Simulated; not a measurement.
# ZrO2 (P-1): single point with PBE

Aim: the single point of ZrO2 with PBE.

Program: an electronic-structure code. These are calculated values, not measurements. Logs are shortened: lines on timing, memory, paths and dates and some standing lists are left out, and cuts for length are marked.

## 1. The cell of the first run

The typed cell holds 12 atoms: a = 5.150 Å, b = 5.203 Å, c = 5.323 Å, α = 89.64°, β = 99.17°, γ = 92.29°.

## 2. Single point, PBE (strained by -4 %)

Contents of input.yaml:

```yaml
crystal:
  lattice:
    - [5.1487, -0.102974, 0.0]
    - [-0.104046, 5.2023, 0.0]
    - [-0.8477618041, 0.0169552361, 5.2551587544]
  atoms:
    - { symbol: Zr, position: [0.2762, 0.4603, 0.709] }
    - { symbol: Zr, position: [0.7238, 0.9603, 0.791] }
    - { symbol: Zr, position: [0.7238, 0.5397, 0.291] }
    - { symbol: Zr, position: [0.2762, 0.0397, 0.209] }
    - { symbol: O, position: [0.0694, 0.1685, 0.8463] }
    - { symbol: O, position: [0.9306, 0.6685, 0.6537] }
    - { symbol: O, position: [0.9306, 0.8315, 0.1537] }
    - { symbol: O, position: [0.0694, 0.3315, 0.3463] }
    - { symbol: O, position: [0.449, 0.7441, 0.9792] }
    - { symbol: O, position: [0.551, 0.2441, 0.5208] }
    - { symbol: O, position: [0.551, 0.2559, 0.0208] }
    - { symbol: O, position: [0.449, 0.7559, 0.4792] }
hamiltonian:
  xc: pbe
  pseudopotentials: { kind: paw }
kpoints:
  mp_grid: { grid: [4, 4, 4] }
scf:
  occupations: { method: fermi_dirac, width: 0.05 }
output:
  forces: true
  stress: true
  eigenvalues: true
```

Potentials or basis: built-in PAW.

Run with:

```sh
$ dft run input.yaml --threads 4 --pin off --max-ram 11264MiB --backend cpu --events-out ev --progress --plain --runs-dir out
```

What it wrote:

```text
Warning: RAYON_NUM_THREADS=4 ignored (pool sized by the plan → 4); use --threads N
Engine: dft, aarch64-unknown-linux-gnu
Pseudopotentials: kind: paw
Pseudopotential: Zr, paw, valence charge 12, recommended cutoff 420 eV (normal), Zr.paw
Pseudopotential: O, paw, valence charge 6, recommended cutoff 420 eV (normal), O.paw
Functional definition: PBE
  parameter kappa = 0.804
  parameter beta = 0.06672455060314922
  exchange = pbe_x(kappa = kappa, mu = beta*pi^2/3)
  correlation = pbe_c(beta = beta)
Crystal: 12 atoms, lattice volume = 140.704 Å³
Basis set: ecut = 420 eV, 2757 PW (Γ), exchange–correlation on 72×72×72 points (8 copies of the dense FFT grid, shifted against one another)
Bands: 60, of which v1, the nominal top of the filled ones, is band 48 counted from 1 (47 counted from 0)
Symmetry: 2 space group operations
Space group: P-1 (ITA 2), of the structure as read, at distance tolerance 5.2e-5 Å
k-points: 36 of 64
Non-local potential: Zr, projectors of the file, l = 0: 3, l = 1: 2, l = 2: 2, l = 3: 2
Non-local potential: O, projectors of the file, l = 0: 2, l = 1: 2, l = 2: 1
PAW form: soft (Blöchl's): semilocal exchange-correlation on the pseudo side does not see the compensation charge
PAW one-centre angular grid: Zr, 590 points (default); XC on 64 Gauss nodes
PAW one-centre angular grid: O, 110 points (default); XC on 64 Gauss nodes
Initial density: superposition of atomic densities (neutral atoms: chi_scale 0, normalization atom), corrected by the library's trained network
Initial wavefunctions: pseudopotential atomic-orbital guess
Functional: x = pbe(κ = 0.804, μ = 0.2195149727645171), c = pbe(β = 0.06672455060314922)
SCF iter   1: F=—  HF=-21295.958215 eV  |F-HF|=—  |Δ(HF+E_count)|=         —  Δρ=3.56e-3  dr2=6.01e-3  ethr=1.77e-3  ⟨swp⟩=5.1  Hψ=8272  notcnv=0  defer=7
preconditioner: auto → Resta (q_TF=auto, 2.560 Å⁻¹)  ε∞=4.1  [insulator: Δε(μ)=3.675 eV  Ē_g=16.709 eV  σ=0.050 eV  W_gap=1.00  n_scr=34 (ndim 8)  ℏωp=29.4 eV  f_vac=0.027  D(μ)=0.00/eV (n_scr^D=0)  ε∞_Penn≈4.1]
SCF iter   2: F=—  HF=-21295.958709 eV  |F-HF|=—  |Δ(HF+E_count)|=   4.94e-4  Δρ=1.85e-3  dr2=1.24e-3  ethr=6.26e-6  ⟨swp⟩=2.0  Hψ=4208  notcnv=0  defer=23
SCF iter   3: F=—  HF=-21295.959660 eV  |F-HF|=—  |Δ(HF+E_count)|=   9.51e-4  Δρ=7.50e-4  dr2=3.34e-4  ethr=1.29e-6  ⟨swp⟩=2.0  Hψ=2839  notcnv=0
automatic band count: iteration 3 solves 57 bands in place of 60: the levels show a gap, and the empty bands left out lie too high to hold charge; the band table lists the bands solved (type scf.n_extra_bands for more)
SCF iter   4: F=—  HF=-21295.959897 eV  |F-HF|=—  |Δ(HF+E_count)|=   2.37e-4  Δρ=9.75e-5  dr2=7.92e-6  ethr=3.48e-7  ⟨swp⟩=2.0  Hψ=3087  notcnv=0
SCF iter   5: F=—  HF=-21295.959867 eV  |F-HF|=—  |Δ(HF+E_count)|=   2.96e-5  Δρ=5.96e-5  dr2=3.99e-6  ethr=8.25e-9  ⟨swp⟩=2.0  Hψ=3526  notcnv=0
SCF iter   6: F=—  HF=-21295.959867 eV  |F-HF|=—  |Δ(HF+E_count)|=   2.90e-7  Δρ=1.57e-5  dr2=3.36e-7  ethr=4.15e-9  ⟨swp⟩=2.0  Hψ=2924  notcnv=0
SCF iter   7: F=-21295.959867 eV  HF=-21295.959867 eV  |F-HF|=2.79e-8  |Δ(HF+E_count)|=   1.73e-7  Δρ=4.57e-6  dr2=3.03e-8  ethr=1.04e-10  ⟨swp⟩=8.4  Hψ=7517  notcnv=0
SCF 1 converged in 7 iterations: F = -21295.959867 eV  dr2 = 3.03e-8
SCF converged after 7 iterations
Free energy (F): -21295.959867 eV
Harris-Foulkes:  -21295.959867 eV  (|F-HF|=2.79e-8)
Internal energy: -21295.959867 eV  (E = F + TS)
E sigma→0 (E₀):  -21295.959867 eV
Fermi energy:    12.378798 eV
--- Per-component energies (eV) ---
  E_band       = -362.072707
  E_kinetic    = 2752.378756
  E_local      = -5083.560387  (includes V_loc(G=0)·N_el)
  E_nonlocal   = 685.773603
  E_hartree    = 1707.380050
  E_xc         = -1247.590781
  E_vxc        = -1530.838342  (∫ρ·V_xc dr)
  E_paw        = -13076.062918  (= ΣΔE_a)
  E_vpaw       = -600.612188  (= ΣTr[D̂ρ^β])
  E_aug_tail   = 0.019972  (compensation charges beyond the density's cutoff)
  E_ewald      = -7034.298163
  E_smearing   = -0.000000  (= −TS)
  E_closure    = -0.000000  (closes the sum)
  Σ components = -21295.959867   (vs F -21295.959867, Δ=0.00e0)
--- Forces (eV/Å), atoms counted from 1 ---
  atom   1  Zr    -0.07571128     0.06078010    -0.31688963
  atom   2  Zr    -0.15727709    -0.25339262    -0.48020444
  atom   3  Zr     0.07571128    -0.06078010     0.31688963
  atom   4  Zr     0.15727709     0.25339262     0.48020444
  atom   5  O     -0.03276008    -0.04795200     0.11043545
  atom   6  O      0.04839624     0.06124064     0.21611745
  atom   7  O      0.03276008     0.04795200    -0.11043545
  atom   8  O     -0.04839624    -0.06124064    -0.21611745
  atom   9  O     -0.22636620    -0.12409919     0.14766084
  atom  10  O     -0.17197801    -0.12701180     0.20202185
  atom  11  O      0.22636620     0.12409919    -0.14766084
  atom  12  O      0.17197801     0.12701180    -0.20202185
  max |Σ_I F_I| component: 2.78e-17 eV/Å
--- Stress (GPa, compression-positive) ---
        5.360964       6.499589      -0.383372
        6.499589       5.860405      -0.766256
       -0.383373      -0.766256       4.893423
  P = ⅓ Tr σ = 5.3716 GPa (53.716 kbar)
--- Band table (eV; the first three rows and the last of 36) ---
  k-point 0: bands = ["-37.0044", "-36.9507", "-36.9181", "-36.8931", "-15.6836", "-15.6113", "-15.5633", "-15.2241", "-15.1470", "-15.1006", "-15.0367", "-14.9935", "-14.9738", "-14.9346", "-14.8873", "-14.8088", "-7.0950", "-6.1344", "-5.9461", "-5.8562", "-5.2774", "-5.2090", "-4.9734", "-4.8716", "5.4978", "5.5057", "5.9595", "6.1014", "6.1135", "6.4597", "7.3089", "7.4506", "7.7326", "7.9302", "7.9503", "8.0774", "8.6450", "8.6571", "8.7630", "8.7721", "8.9306", "9.3376", "9.4234", "9.7065", "9.9614", "10.0338", "10.3311", "10.5369", "14.5712", "14.9195", "15.1802", "15.4485", "15.5250", "15.9412", "16.0384", "16.3697", "16.3950"]
  k-point 1: bands = ["-36.9969", "-36.9559", "-36.9177", "-36.8959", "-15.6255", "-15.5661", "-15.4779", "-15.2799", "-15.2284", "-15.0603", "-15.0388", "-15.0244", "-14.9817", "-14.9318", "-14.9063", "-14.8840", "-6.8550", "-6.0682", "-5.9228", "-5.8492", "-5.3435", "-5.3037", "-5.0841", "-4.9422", "5.6475", "5.7958", "6.0777", "6.2484", "6.4781", "6.6812", "7.1180", "7.3442", "7.4541", "7.8553", "7.9534", "8.1258", "8.2952", "8.4883", "8.6049", "8.8330", "9.0335", "9.1467", "9.3484", "9.6095", "9.8845", "9.9634", "10.1846", "10.3091", "14.6295", "14.9406", "14.9607", "15.3785", "15.8418", "15.9487", "16.2352", "16.4035", "16.5325"]
  k-point 2: bands = ["-36.9857", "-36.9649", "-36.9173", "-36.8987", "-15.5305", "-15.5030", "-15.3589", "-15.3476", "-15.2551", "-15.2252", "-15.0214", "-15.0074", "-14.9812", "-14.9748", "-14.9280", "-14.9124", "-6.3408", "-6.2523", "-5.9388", "-5.8985", "-5.3718", "-5.3007", "-5.1398", "-5.1319", "6.0075", "6.0232", "6.4205", "6.4470", "6.7249", "6.8511", "7.0153", "7.1848", "7.4490", "7.5322", "7.7329", "7.7926", "8.1689", "8.2425", "8.6881", "8.7181", "9.0070", "9.0742", "9.4367", "9.5538", "9.7515", "9.8228", "9.9930", "10.1813", "14.7046", "14.8881", "15.0373", "15.1313", "15.9629", "16.0263", "16.4111", "16.4516", "16.6409"]
  k-point 35: bands = ["-36.9797", "-36.9622", "-36.9192", "-36.9051", "-15.6740", "-15.6287", "-15.5534", "-15.4974", "-15.0664", "-15.0063", "-14.9705", "-14.9627", "-14.9468", "-14.9404", "-14.9104", "-14.8392", "-6.4739", "-6.3304", "-6.2086", "-6.1155", "-5.1582", "-5.0490", "-5.0482", "-4.9563", "6.1379", "6.3190", "6.4507", "6.6060", "6.6232", "6.8106", "7.0476", "7.0921", "7.7750", "7.8669", "7.9076", "7.9456", "8.2383", "8.3642", "8.4023", "8.4519", "8.9147", "9.0742", "9.2428", "9.4893", "9.5198", "9.5816", "9.7923", "9.9098", "14.5646", "14.7044", "15.1408", "15.1806", "15.5303", "15.6311", "15.8417", "15.8979", "16.5573"]
```

Run time: 4 s. Hardware: 4 threads of Arm Neoverse V2, shared host; peak memory 0.63 GiB.

What came out:

```yaml
Free_energy: -21295.9599 eV
Pressure: 5.4 GPa
Largest_force: 0.565 eV/Å
Band_gap_on_the_k_mesh: 3.67 eV, indirect (least direct gap 3.74 eV)
```

Forces in eV/Å, atoms in the order of the input:
```
Zr  -0.076  0.061 -0.317
Zr  -0.157 -0.253 -0.480
Zr   0.076 -0.061  0.317
Zr   0.157  0.253  0.480
O   -0.033 -0.048  0.110
O    0.048  0.061  0.216
O    0.033  0.048 -0.110
O   -0.048 -0.061 -0.216
O   -0.226 -0.124  0.148
O   -0.172 -0.127  0.202
O    0.226  0.124 -0.148
O    0.172  0.127 -0.202
```

Caveat: the pressure holds a Pulay correction of +0.7 GPa for the finite cutoff. A k mesh can miss the band edges.
